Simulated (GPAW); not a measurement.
**ScS: equation of state with PBEint**

Crystal: ScS.

```xyz
2
Lattice="0.0000 2.5830 2.5830 2.5830 0.0000 2.5830 2.5830 2.5830 0.0000" Properties=species:S:1:pos:R:3 pbc="T T T"
Sc    2.5830    2.5830    2.5830
S     0.0000    0.0000    0.0000
```

| Item | Value |
| --- | --- |
| Program | GPAW 26.7.0 |
| Task | equation of state |
| Functional | PBEint |
| Potentials or basis | PAW data sets generated in the run's folder for this functional |
| Cutoff | 600 eV |
| Basis | pw |
| k mesh | 7 × 7 × 7 |
| Occupations | fermi-dirac, width 0.05 eV |
| Spin | no spin polarisation |

| Property | Result |
| --- | --- |
| Equilibrium volume | 17.26 Å³/atom |
| Bulk modulus | 107 GPa |
| Pressure derivative of the bulk modulus | 4.3 |

Energy against volume, from the lowest point:
```csv
volume (Å³/atom),energy (meV/atom)
16.199,24.50
16.544,10.77
16.889,2.81
17.233,0.00
17.578,1.84
17.923,7.84
18.267,17.64
```

It took 75 s on 1 thread of Arm Neoverse V1, on a shared host, peak memory 0.2 GiB.
